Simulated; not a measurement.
**CaZn2Sb2: the cell at several levels of theory**

One table from this session's results is given with a row withheld; the runs are named, their logs left out.

The runs shown are made with an electronic-structure code. PAW datasets, plane waves, zero pressure. No spin polarisation and no zero-point or thermal motion.

**Starting point**

It is trigonal, P-3m1 (No. 164); conventional cell a = 4.441 Å, c = 7.464 Å, 25.50 Å³ an atom. Near Ca stand 6 Sb at 3.20 Å; near Zn stand 4 Sb at 2.70–2.79 Å; near Sb stand 4 Zn at 2.70–2.79 Å and 3 Ca at 3.20 Å.

As a file:

```
CELL_PARAMETERS angstrom
4.44100 0.00000 0.00000
-2.22050 3.84602 0.00000
0.00000 0.00000 7.46400
ATOMIC_POSITIONS crystal
Ca 0.00000 0.00000 0.00000
Zn 0.33333 0.66667 0.63070
Zn 0.66667 0.33333 0.36930
Sb 0.33333 0.66667 0.25710
Sb 0.66667 0.33333 0.74290
```

Set-up of the first run:

input.yaml reads:

```yaml
crystal:
  lattice:
    - [4.441, 0.0, 0.0]
    - [-2.2205, 3.8460188182, 0.0]
    - [0.0, 0.0, 7.464]
  atoms:
    - { symbol: Ca, position: [0.0, 0.0, 0.0] }
    - { symbol: Zn, position: [0.3333333333, 0.6666666667, 0.6307] }
    - { symbol: Zn, position: [0.6666666667, 0.3333333333, 0.3693] }
    - { symbol: Sb, position: [0.3333333333, 0.6666666667, 0.2571] }
    - { symbol: Sb, position: [0.6666666667, 0.3333333333, 0.7429] }
kpoints:
  mp_grid: { grid: [6, 6, 4] }
hamiltonian:
  xc: pbe
scf:
  occupations: { method: fermi_dirac, width: 0.02 }
relax:
  f_tol: 0.005
  cell: {}
```

The run is started by

```sh
$ dft run input.yaml --threads 2 --pin off --max-ram 20275MiB --backend cpu --events-out ev --progress --plain --runs-dir out
```

Among the steps run: PBE: cell and atoms; Relaxation with r2SCAN; PBEsol: cell and atoms; Relaxing with LDA.

One of the session's tables, all rows but one given; the rest of the session is left out.

| level | a (Å) | c (Å) | volume (Å³/atom) |
| --- | --- | --- | --- |
| PBE | 4.500 | 7.445 | 26.119 |
| r2SCAN | 4.441 | 7.460 | 25.483 |
| PBEsol | ? | ? | ? |
| LDA | 4.370 | 7.196 | 23.799 |

**Question.** Estimate the row for PBEsol.

As computed: a (Å): 4.424; c (Å): 7.304; volume (Å³/atom): 24.757. In the column «a (Å)» it lies between LDA (4.370) and r2SCAN (4.441).

LDA gives the smallest cell and PBE the largest; they differ by 9.7 % in volume, a mean of 3.1 % in length.

Wall-clock times with 5 atoms in the input: PBE relaxation, 11 s; LDA relaxation, 15 s; PBEsol relaxation, 17 s; r2SCAN relaxation, 29 s. They ran on 2 threads of AMD EPYC 7R13 (Zen 3). The times give a sense of scale, and aren't a controlled comparison. The hosts were shared, and the program was a development build.
